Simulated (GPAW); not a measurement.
Write an ASE script for GPAW 26.7.0 that does the following.

| Item | Value |
| --- | --- |
| Task | relaxation of cell and atoms |
| Functional | PBEsol |
| Potentials or basis | PAW data sets generated in the run's folder for this functional |
| Cutoff | 600 eV |
| Basis | pw |
| k mesh | 5 × 5 × 4 |
| Occupations | fermi-dirac, width 0.05 eV |
| Spin | no spin polarisation |
| Target pressure | 2 GPa |
| Maxiter | 150 |
| Optimizer | BFGS |
| Fmax | 0.02 eV/Å |
| Max steps | 60 |
| Target pressure | 2 GPa |
| Convergence | density=1e-05 forces=0.0001 |

Zn2SeS:

```xyz
4
Lattice="3.9093 0.0000 0.0000 0.0000 3.9093 0.0000 0.0000 0.0000 5.5221" Properties=species:S:1:pos:R:3 pbc="T T T"
Se    0.0000    0.0000    2.7611
Zn    0.0000    1.9546    1.3084
Zn    1.9546    0.0000    4.2137
S     1.9546    1.9546    0.0000
```

The cell comes from a database or a generator and needn't be the stable form of this composition.

These files were run (other wordings do the same):

run.py

```python
from ase import Atoms
from ase.filters import FrechetCellFilter
from ase.io import write
from ase.optimize import BFGS
from ase.units import GPa
from gpaw import GPAW, PW, setup_paths

setup_paths.insert(0, '.')

atoms = Atoms(['Se', 'Zn', 'Zn', 'S'],
              cell=[[3.90928706, 0.0, 0.0],
                    [0.0, 3.90928706, 0.0],
                    [0.0, 0.0, 5.52211514]],
              scaled_positions=[[0.0, 0.0, 0.5],
                                [0.0, 0.5, 0.23693637],
                                [0.5, 0.0, 0.76306363],
                                [0.5, 0.5, 0.0]],
              pbc=True)

calc = GPAW(mode=PW(600),
            xc='PBEsol',
            kpts={'size': (5, 5, 4), 'gamma': True},
            occupations={'name': 'fermi-dirac', 'width': 0.05},
            nbands=31,
            convergence={'density': 1e-05, 'forces': 0.0001},
            maxiter=150,
            txt='gpaw.txt')
atoms.calc = calc
opt = BFGS(FrechetCellFilter(atoms, scalar_pressure=2 * GPa), trajectory='relax.traj', logfile='-')
done = opt.run(fmax=0.02, steps=60)
calc.write('gs.gpw')
write('result.traj', atoms)
print('Converged:', done)
print('Cell:', atoms.cell.cellpar().round(4))
print('Volume:', round(atoms.get_volume(), 4))
print(atoms.get_scaled_positions().round(5))
```

Potentials or basis: PAW data sets generated in the run's folder for this functional, pw.

Launch:

```console
$ gpaw-setup -f PBEsol S Se Zn
$ OMP_NUM_THREADS=1 python run.py
```

Results of the run:

```json
{
  "Relaxed volume": "20.20 Å³/atom",
  "Relaxed cell": "a = 3.854 Å, b = 3.854 Å, c = 5.441 Å, α = 90.00°, β = 90.00°, γ = 90.00°",
  "Space group after relaxing (to 0.05 Å)": "P-4m2 (No. 115)",
  "Energy change on relaxing (the enthalpy is what falls)": "+2.1 meV/atom",
  "Ionic steps": "4",
  "Pressure after relaxing": "2.0 GPa",
  "Largest force after relaxing": "0.018 eV/Å",
  "Band gap on the k mesh": "1.66 eV, direct"
}
```

Caveat: the real-space grid changes only in steps as the cell moves.

It took 2.8 min on 1 thread of Arm Neoverse N1, with other jobs on the host, peak memory 0.27 GiB.
